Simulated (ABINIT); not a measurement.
Crystal: BaSi2.

```
Ba Si
1.0
     4.06203    0.00000    0.00000
    -2.03101    3.51782    0.00000
     0.00000    0.00000    5.40911
Ba Si
1 2
Direct
  0.00000 0.00000 0.00000
  0.33333 0.66667 0.43576
  0.66667 0.33333 0.56424
```

The cell is a database's computed one.

Base run:

| Property | Result |
| --- | --- |
| Program | ABINIT 10.8.3 (patched build) |
| Functional | PBEsol |
| Potentials or basis | PseudoDojo NC SR PBEsol v0.4.1 standard |
| Cutoff | 599 eV |
| k mesh | 8 × 8 × 5 |
| Occupations | fermi-dirac, width 0.05 eV |
| Spin | no spin polarisation |

Its results: band gap on the k mesh none (metal or under the smearing width); pressure -2.1 GPa; largest force 0.043 eV/Å.

After a change of settings the same cell gave: band gap on the k mesh none (metal or under the smearing width); pressure -3.5 GPa; largest force 0.056 eV/Å. Which change was it?
A. potentials or basis from PseudoDojo NC SR PBEsol v0.4.1 standard to PseudoDojo NC SR PBEsol v0.4 stringent; cutoff from 599 eV to 762 eV
B. functional from PBEsol to PBE; potentials or basis from PseudoDojo NC SR PBEsol v0.4.1 standard to PseudoDojo NC SR PBE v0.4.1 standard
C. potentials or basis from PseudoDojo NC SR PBEsol v0.4.1 standard to JTH PAW PBE v2.0; cutoff from 599 eV to 408 eV; k mesh from 8 × 8 × 5 to 10 × 10 × 6
D. functional from PBEsol to LDA; potentials or basis from PseudoDojo NC SR PBEsol v0.4.1 standard to PseudoDojo NC SR LDA v0.4.1 standard

D.

Caveats: this release of the barium file is off; spin-orbit coupling is left out, which moves the levels of the heavy elements.

Cost: 11 timed runs behind this (inputs of 3 atoms) took 11 s to 3.2 min of wall time each (median 63 s), on one thread of Arm Neoverse V2. For example: PBEsol single point (3 runs), 11 to 37 s each; LDA band structure, 63 s; PBEsol band structure (3 runs), 57 s to 1.9 min each; PBE band structure (2 runs), 67 s to 3.2 min each. Launch command: `abinit run.abi > log 2>&1`. Each time covers all that its run computed. The hosts were shared with other jobs, which can slow a run.
